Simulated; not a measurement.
**TiRh: the effect of functional**

Crystal: TiRh.

```
CELL_PARAMETERS angstrom
3.17630 0.00000 0.00000
0.00000 3.17630 0.00000
0.00000 0.00000 3.17630
ATOMIC_POSITIONS crystal
Rh 0.00000 0.00000 0.00000
Ti 0.50000 0.50000 0.50000
```

The cell comes from a database or a generator and needn't be the stable form of this composition.

The cell isn't the ideal one: volume scaled by 1.06.

Alike in all runs:

```yaml
Program: an electronic-structure code
Task: single point
Potentials_or_basis: built-in PAW
k_mesh: 9 × 9 × 9
Occupations: fermi-dirac, width 0.05 eV
Spin: no spin polarisation
```

| functional | cutoff | pressure (GPa) |
| --- | --- | --- |
| LDA | 420 eV (not typed: the program's choice for these potentials) | -21.3 |
| PBEsol | 420 eV (not typed: the program's choice for these potentials) | -16.7 |
| r2SCAN | 500 eV (not typed: the program's choice for these potentials) | ? |

Problem. What does the run with functional r2SCAN give?

Solution. Pressure -13.8 GPa.

Caveats: the PAW data sets come from PBE, with cores solved anew for the run's functional, which leaves a small shift of forces and pressure.

Wall-clock times with 2 atoms in the input: PBEsol single point, 2 s; LDA single point, 2.2 s; r2SCAN single point, 5.5 s. They ran on 2 threads of Intel Xeon at 2.5 GHz (Skylake/Cascade Lake). This isn't a like-for-like benchmark. The hosts were shared, and the program was a development build.
